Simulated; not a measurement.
Band table of InTe

```xyz
2
Lattice="3.6100 0.0000 0.0000 0.0000 3.6100 0.0000 0.0000 0.0000 3.6100" Properties=species:S:1:pos:R:3 pbc="T T T"
In    0.0000    0.0000    0.0000
Te    1.8050    1.8050    1.8050
```

Atoms are numbered in the order listed.

The geometry is COD entry 1537671, unchecked; take it as a test cell.

No spin–orbit coupling, which matters for the heavy atoms here.

All numbers below come from DFT, LDA, all-electron LAPW, scalar-relativistic.

Settings: a Γ-centred 10×10×10 k mesh, Fermi–Dirac smearing of 0.05 eV, basis error target 1 meV/atom, no spin polarisation.

Path points, in fractions of the reciprocal vectors: Γ (0.000, 0.000, 0.000), X (0.000, 0.500, 0.000), M (0.500, 0.500, 0.000), R (0.500, 0.500, 0.500). Levels in eV from the Fermi level; bands 14 to 25, counted from the lowest band of the run. The gap is zero.

```
# k(1/Å) point b14 b15 b16 b17 b18 b19 b20 b21 b22 b23 b24 b25
0.000 Γ -14.58 -14.58 -14.39 -14.39 -14.39 -13.64 -2.65 -1.72 -1.72 -1.72 3.96 3.96
0.062 - -14.58 -14.57 -14.39 -14.39 -14.39 -13.63 -2.86 -1.70 -1.70 -1.56 3.97 4.05
0.124 - -14.58 -14.57 -14.40 -14.40 -14.39 -13.59 -3.29 -1.66 -1.66 -1.28 4.00 4.31
0.186 - -14.57 -14.56 -14.40 -14.40 -14.39 -13.53 -3.80 -1.58 -1.58 -1.01 4.05 4.71
0.249 - -14.57 -14.55 -14.41 -14.41 -14.39 -13.44 -4.34 -1.48 -1.48 -0.75 4.12 5.19
0.311 - -14.57 -14.53 -14.42 -14.42 -14.39 -13.33 -4.89 -1.34 -1.34 -0.51 4.21 5.62
0.373 - -14.57 -14.52 -14.43 -14.43 -14.39 -13.20 -5.43 -1.19 -1.19 -0.28 4.32 5.70
0.435 - -14.57 -14.50 -14.43 -14.43 -14.39 -13.06 -5.95 -1.01 -1.01 -0.05 4.44 5.39
0.497 - -14.57 -14.48 -14.44 -14.44 -14.39 -12.89 -6.45 -0.82 -0.82 0.20 4.58 4.93
0.559 - -14.57 -14.47 -14.45 -14.45 -14.39 -12.72 -6.90 -0.61 -0.61 0.46 4.43 4.74
0.622 - -14.57 -14.46 -14.46 -14.45 -14.39 -12.55 -7.31 -0.41 -0.41 0.73 3.94 4.85
0.684 - -14.56 -14.47 -14.47 -14.44 -14.39 -12.39 -7.66 -0.21 -0.21 1.03 3.47 4.49
0.746 - -14.56 -14.47 -14.47 -14.43 -14.39 -12.26 -7.93 -0.05 -0.05 1.35 3.02 4.21
0.808 - -14.56 -14.47 -14.47 -14.43 -14.39 -12.17 -8.10 0.06 0.06 1.67 2.62 4.02
0.870 X -14.56 -14.48 -14.48 -14.43 -14.39 -12.14 -8.16 0.10 0.10 1.87 2.39 3.96
0.932 - -14.56 -14.48 -14.47 -14.43 -14.39 -12.12 -8.14 -0.11 0.11 2.05 2.19 3.98
0.995 - -14.56 -14.49 -14.47 -14.42 -14.39 -12.07 -8.10 -0.59 0.12 1.73 2.41 4.03
1.057 - -14.55 -14.51 -14.47 -14.42 -14.40 -12.00 -8.02 -1.16 0.15 1.16 2.80 4.11
1.119 - -14.54 -14.54 -14.47 -14.41 -14.40 -11.89 -7.92 -1.75 0.19 0.54 3.14 4.22
1.181 - -14.57 -14.53 -14.47 -14.41 -14.40 -11.77 -7.79 -2.35 -0.08 0.24 3.45 4.37
1.243 - -14.60 -14.52 -14.46 -14.41 -14.39 -11.62 -7.62 -2.92 -0.71 0.29 3.72 4.54
1.305 - -14.63 -14.51 -14.46 -14.42 -14.37 -11.46 -7.43 -3.46 -1.32 0.35 3.99 4.75
1.368 - -14.66 -14.51 -14.46 -14.43 -14.36 -11.29 -7.20 -3.97 -1.92 0.42 4.25 4.97
1.430 - -14.68 -14.50 -14.46 -14.43 -14.34 -11.11 -6.95 -4.43 -2.49 0.48 4.52 5.21
1.492 - -14.71 -14.49 -14.45 -14.44 -14.33 -10.94 -6.67 -4.84 -3.04 0.53 4.80 5.42
1.554 - -14.73 -14.49 -14.45 -14.44 -14.32 -10.79 -6.37 -5.17 -3.54 0.58 5.07 5.50
1.616 - -14.74 -14.49 -14.45 -14.45 -14.31 -10.66 -6.06 -5.43 -4.01 0.62 5.33 5.57
1.678 - -14.75 -14.49 -14.45 -14.45 -14.30 -10.58 -5.78 -5.59 -4.38 0.64 5.54 5.61
1.740 M -14.75 -14.49 -14.45 -14.45 -14.30 -10.56 -5.64 -5.64 -4.55 0.65 5.63 5.63
1.828 - -14.74 -14.49 -14.45 -14.45 -14.30 -10.61 -5.82 -5.61 -4.23 0.63 5.42 5.66
1.916 - -14.73 -14.49 -14.45 -14.45 -14.31 -10.78 -6.09 -5.51 -3.56 0.58 4.97 5.73
2.004 - -14.70 -14.49 -14.45 -14.44 -14.33 -11.03 -6.26 -5.36 -2.73 0.48 4.45 5.57
2.092 - -14.67 -14.50 -14.45 -14.44 -14.36 -11.35 -6.31 -5.14 -1.80 0.32 3.94 5.44
2.180 - -14.63 -14.51 -14.44 -14.43 -14.39 -11.70 -6.24 -4.86 -0.80 0.10 3.44 5.45
2.268 - -14.59 -14.52 -14.44 -14.43 -14.42 -12.06 -6.08 -4.54 -0.16 0.23 3.00 5.59
2.356 - -14.55 -14.53 -14.45 -14.43 -14.42 -12.41 -5.83 -4.16 -0.44 1.15 2.70 5.86
2.444 - -14.54 -14.51 -14.48 -14.43 -14.41 -12.72 -5.50 -3.76 -0.73 1.43 3.09 6.24
2.532 - -14.55 -14.51 -14.47 -14.42 -14.41 -13.00 -5.10 -3.32 -1.01 1.06 4.06 5.85
2.620 - -14.56 -14.53 -14.44 -14.41 -14.40 -13.23 -4.64 -2.88 -1.25 0.53 4.74 5.72
2.707 - -14.57 -14.55 -14.42 -14.40 -14.40 -13.41 -4.12 -2.45 -1.45 -0.08 4.49 5.05
2.795 - -14.57 -14.56 -14.40 -14.40 -14.40 -13.54 -3.56 -2.08 -1.60 -0.73 4.20 4.48
2.883 - -14.57 -14.57 -14.40 -14.39 -14.39 -13.62 -3.00 -1.81 -1.69 -1.35 4.02 4.10
2.971 Γ -14.58 -14.58 -14.39 -14.39 -14.39 -13.64 -2.65 -1.72 -1.72 -1.72 3.96 3.96
3.079 - -14.57 -14.57 -14.40 -14.39 -14.39 -13.60 -3.10 -1.80 -1.80 -1.17 4.11 4.11
3.187 - -14.56 -14.56 -14.41 -14.40 -14.40 -13.49 -3.75 -2.02 -2.02 -0.24 4.52 4.52
3.294 - -14.55 -14.55 -14.43 -14.41 -14.41 -13.29 -4.32 -2.31 -2.31 0.77 5.13 5.13
3.402 - -14.53 -14.53 -14.46 -14.42 -14.42 -13.01 -4.80 -2.63 -2.63 1.71 4.99 5.71
3.510 - -14.50 -14.50 -14.50 -14.44 -14.44 -12.67 -5.19 -2.94 -2.94 2.11 4.58 5.26
3.617 - -14.53 -14.48 -14.48 -14.45 -14.45 -12.26 -5.47 -3.20 -3.20 1.56 4.32 4.32
3.725 - -14.56 -14.48 -14.48 -14.44 -14.44 -11.82 -5.63 -3.41 -3.41 0.68 3.37 3.37
3.833 - -14.59 -14.50 -14.50 -14.41 -14.41 -11.36 -5.67 -3.55 -3.55 -0.18 2.46 2.46
3.940 - -14.60 -14.52 -14.52 -14.38 -14.38 -10.94 -5.56 -3.62 -3.62 -0.93 1.61 1.61
4.048 - -14.60 -14.54 -14.54 -14.35 -14.35 -10.58 -5.27 -3.61 -3.61 -1.56 0.85 0.85
4.156 - -14.60 -14.56 -14.56 -14.33 -14.33 -10.32 -4.79 -3.55 -3.55 -2.04 0.19 0.19
4.263 - -14.59 -14.57 -14.57 -14.31 -14.31 -10.15 -4.16 -3.45 -3.45 -2.34 -0.34 -0.34
4.371 - -14.58 -14.58 -14.58 -14.30 -14.30 -10.06 -3.54 -3.34 -3.34 -2.40 -0.70 -0.70
4.479 R -14.58 -14.58 -14.58 -14.30 -14.30 -10.03 -3.30 -3.30 -3.30 -2.24 -0.83 -0.83
4.566 - -14.58 -14.58 -14.58 -14.30 -14.30 -10.05 -3.45 -3.39 -3.27 -2.39 -0.80 -0.64
4.654 - -14.59 -14.58 -14.57 -14.31 -14.30 -10.11 -3.91 -3.57 -3.20 -2.48 -0.69 -0.15
4.742 - -14.60 -14.57 -14.55 -14.33 -14.31 -10.20 -4.51 -3.74 -3.07 -2.41 -0.52 0.53
4.830 - -14.61 -14.56 -14.54 -14.35 -14.32 -10.34 -5.11 -3.83 -2.90 -2.25 -0.28 1.31
4.918 - -14.62 -14.55 -14.51 -14.38 -14.33 -10.52 -5.69 -3.80 -2.67 -2.01 0.02 2.17
5.006 - -14.62 -14.54 -14.49 -14.40 -14.34 -10.73 -6.21 -3.65 -2.41 -1.70 0.38 3.03
5.094 - -14.61 -14.53 -14.47 -14.43 -14.35 -10.97 -6.67 -3.39 -2.09 -1.33 0.79 3.84
5.182 - -14.60 -14.51 -14.46 -14.45 -14.37 -11.22 -7.07 -3.02 -1.74 -0.90 1.26 4.45
5.270 - -14.58 -14.50 -14.49 -14.43 -14.38 -11.46 -7.40 -2.56 -1.36 -0.40 1.77 4.62
5.358 - -14.56 -14.52 -14.49 -14.42 -14.39 -11.68 -7.68 -2.02 -0.97 0.15 2.31 4.28
5.446 - -14.54 -14.53 -14.49 -14.41 -14.40 -11.87 -7.89 -1.43 -0.58 0.77 2.86 3.64
5.533 - -14.55 -14.50 -14.48 -14.42 -14.40 -12.01 -8.04 -0.80 -0.24 1.41 2.89 3.38
5.621 - -14.56 -14.48 -14.48 -14.42 -14.39 -12.11 -8.13 -0.20 0.01 2.04 2.21 3.79
5.709 X -14.56 -14.48 -14.48 -14.43 -14.39 -12.14 -8.16 0.10 0.10 1.87 2.39 3.96
6.940 R -14.58 -14.58 -14.58 -14.30 -14.30 -10.03 -3.30 -3.30 -3.30 -2.24 -0.83 -0.83
7.002 - -14.58 -14.58 -14.58 -14.30 -14.30 -10.04 -3.37 -3.37 -3.26 -2.34 -0.74 -0.74
7.064 - -14.59 -14.57 -14.57 -14.30 -14.30 -10.07 -3.55 -3.55 -3.15 -2.59 -0.47 -0.47
7.126 - -14.60 -14.57 -14.57 -14.32 -14.30 -10.11 -3.80 -3.80 -2.97 -2.87 -0.10 -0.10
7.189 - -14.61 -14.56 -14.56 -14.33 -14.30 -10.16 -4.06 -4.06 -3.15 -2.73 0.35 0.35
7.251 - -14.63 -14.54 -14.54 -14.35 -14.30 -10.21 -4.33 -4.33 -3.42 -2.43 0.86 0.86
7.313 - -14.65 -14.53 -14.53 -14.37 -14.30 -10.27 -4.59 -4.59 -3.65 -2.08 1.40 1.40
7.375 - -14.67 -14.52 -14.52 -14.39 -14.30 -10.33 -4.82 -4.82 -3.86 -1.69 1.98 1.98
7.437 - -14.68 -14.50 -14.50 -14.41 -14.30 -10.38 -5.03 -5.03 -4.05 -1.27 2.58 2.58
7.499 - -14.70 -14.49 -14.49 -14.43 -14.30 -10.43 -5.21 -5.21 -4.20 -0.84 3.19 3.19
7.562 - -14.72 -14.47 -14.47 -14.45 -14.30 -10.48 -5.37 -5.37 -4.32 -0.41 3.82 3.82
7.624 - -14.73 -14.46 -14.46 -14.46 -14.30 -10.51 -5.49 -5.49 -4.42 0.00 4.43 4.43
7.686 - -14.74 -14.48 -14.46 -14.46 -14.30 -10.54 -5.57 -5.57 -4.49 0.33 5.00 5.00
7.748 - -14.75 -14.48 -14.45 -14.45 -14.30 -10.55 -5.63 -5.63 -4.53 0.57 5.45 5.45
7.810 M -14.75 -14.49 -14.45 -14.45 -14.30 -10.56 -5.64 -5.64 -4.55 0.65 5.63 5.63
```

The run behind this (2 atoms in its input) took 25 s of wall time on one thread of Arm Neoverse V2, with a peak memory of 0.36 GiB. Command: `dft run input.yaml --threads 1 --pin off --max-ram 3072MiB --backend cpu --events-out ev --progress --plain --runs-dir out`. The host was shared, and the program was a development build.
